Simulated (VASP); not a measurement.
SiC (Moissanite 3C):

```xyz
2
Lattice="0.0000 2.1790 2.1790 2.1790 0.0000 2.1790 2.1790 2.1790 0.0000" Properties=species:S:1:pos:R:3 pbc="T T T"
Si    0.0000    0.0000    0.0000
C     3.2685    3.2685    3.2685
```

Program: VASP 6.6.1. Alike in all runs: task band structure; no spin polarisation; cell as given; k mesh 10 × 10 × 10; smearing fermi-dirac 0.05 eV.

Task: Order these runs on this cell by their pressure, lowest first.
A. level AM05; potentials or basis VASP PAW PBE potentials, release 64 (Si, C); cutoff (eV) 520
B. level PBE; potentials or basis VASP PAW PBE potentials, release 64 (Si, C); cutoff (eV) 500
C. level LDA; potentials or basis VASP PAW LDA potentials, release 64 (Si, C); cutoff (eV) 520
D. level LAK; potentials or basis VASP PAW PBE potentials, release 64 (Si, C); cutoff (eV) 520

Result: C (-4.0 GPa), A (-0.3 GPa), D (1.3 GPa), B (3.2 GPa).

Caveats: the PAW data sets were made with another functional, which shifts forces and pressure a little (some runs).

Wall time of the runs with 2 atoms in the input: AM05 band structure, 17 s; LDA band structure, 18 s; PBE band structure, 28 s; LAK band structure, 50 s. They ran on one MPI rank of various AMD EPYC and Intel Xeon processors. Each time covers all that its run computed. The hosts were shared with other jobs.
